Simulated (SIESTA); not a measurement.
## TaRu under changes of volume

One of the cells (16.509 Å³/atom); the others are scaled copies at fixed shape and fractional positions:

```
Ta Ru
1.0
     3.20811    0.00000    0.00000
     0.00000    3.20811    0.00000
     0.00000    0.00000    3.20811
Ta Ru
1 1
Direct
  0.50000 0.50000 0.50000
  0.00000 0.00000 0.00000
```

- Program: SIESTA 5.4.2
- Functional: PBE
- Potentials or basis: PseudoDojo 0.4 standard (PBE files)
- Basis: DZP (energy shift 0.002 Ry)
- Grid cutoff: 800 Ry
- Energy shift: 0.002 Ry
- k mesh: 8 × 8 × 8
- Occupations: fermi-dirac, width 0.05 eV
- Spin: no spin polarisation

```csv
volume (Å³/atom),energy over the lowest point (meV/atom),pressure (GPa)
15.214,36.64,15.6
15.538,12.03,9.0
15.861,0.00,3.2
16.509,?,?
16.833,26.68,-11.0
17.156,52.93,-14.8
```

**Question.** What does the run at 16.509 Å³/atom give?

**Answer.** Energy over the lowest point 8.51 meV/atom; pressure -6.8 GPa.

Worked out: A Birch-Murnaghan fit of order 3 (a polynomial in V^(-2/3)) to the other rows has its minimum at 16.05 Å³/atom with B0 = V·E''(V) = 258 GPa and B' = 4.5. It gives 8.41 meV/atom at 16.509 Å³/atom, against the run's 8.51, and -dE/dV = -6.9 GPa, against -6.8.

Energies are extrapolated to zero smearing.

Caveats: semicore shells carry a single zeta, which can move pressures by several GPa and volumes by a few percent; the basis of atomic orbitals isn't converged, which shifts pressures, moduli and gaps.

Time and hardware: 6 timed runs behind this (PBE single point; inputs of 2 atoms) needed 94 s to 1.8 min of wall time each (median 99 s), on one thread of Arm Neoverse V1. Launch command of the longest: `siesta < TaRu.fdf > TaRu.out 2>&1`. The hosts were shared, so the times are rough.
